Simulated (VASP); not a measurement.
A run of VASP 6.6.1 is set up as follows.

The input INCAR:

```
PREC     = Accurate       # precision mode
ENCUT    = 520            # plane-wave cutoff, eV
EDIFF    = 1E-7           # SCF threshold, eV
ISMEAR   = 0              # smearing method
SIGMA    = 0.05           # smearing width, eV
LREAL    = False          # projectors in reciprocal space
LASPH    = True           # aspherical terms in the spheres
NELM     = 80             # most SCF steps
ALGO     = Normal         # electronic algorithm
ISIF     = 2              # what is computed and relaxed
LWAVE    = False          # write WAVECAR
LCHARG   = False          # write CHGCAR
GGA      = PS             # functional
IBRION   = 2              # ionic algorithm
NSW      = 40             # ionic steps
EDIFFG   = -0.01          # ionic threshold
```

File KPOINTS:

```
regular mesh
0
Gamma
  7 7 7
```

File POSCAR:

```
CsH
1.0
    3.8184085400      0.0000000000      0.0000000000
    0.0000000000      3.8184085400      0.0000000000
    0.0000000000      0.0000000000      3.8184085400
Cs H
1 1
Direct
    0.9221348400      0.0433692500      0.9449556700
    0.5778651600      0.4566307500      0.5550443300
```

Potentials or basis: VASP PAW PBE potentials, release 64 (Cs_sv, H).

Command:

```sh
$ cat potpaw_PBE.64/Cs_sv/POTCAR potpaw_PBE.64/H/POTCAR > POTCAR
$ mpirun -np 1 vasp_std > vasp.out
```

Q: Estimate the band gap on the k mesh.

A: 2.86 eV, indirect (least direct gap 2.99 eV).

Q: What does it give for the energy gained by relaxing?

A: 96.2 meV/atom.

Final structure:
```
Cs H
1.0
     3.81841    0.00000    0.00000
     0.00000    3.81841    0.00000
     0.00000    0.00000    3.81841
Cs H
1 1
Cartesian
  0.0035 3.8166 0.0021
  1.9057 1.9110 1.9071
```

Caveat: spin-orbit coupling is left out, which moves the levels of the heavy elements; an odd mesh through Γ misses points on the zone boundary, where band edges often lie.

Timing: the PBEsol relaxation behind this (2 atoms in its input) took 2 min on one MPI rank of Intel Xeon 6975P-C (Granite Rapids). The host was shared, so the time is rough.
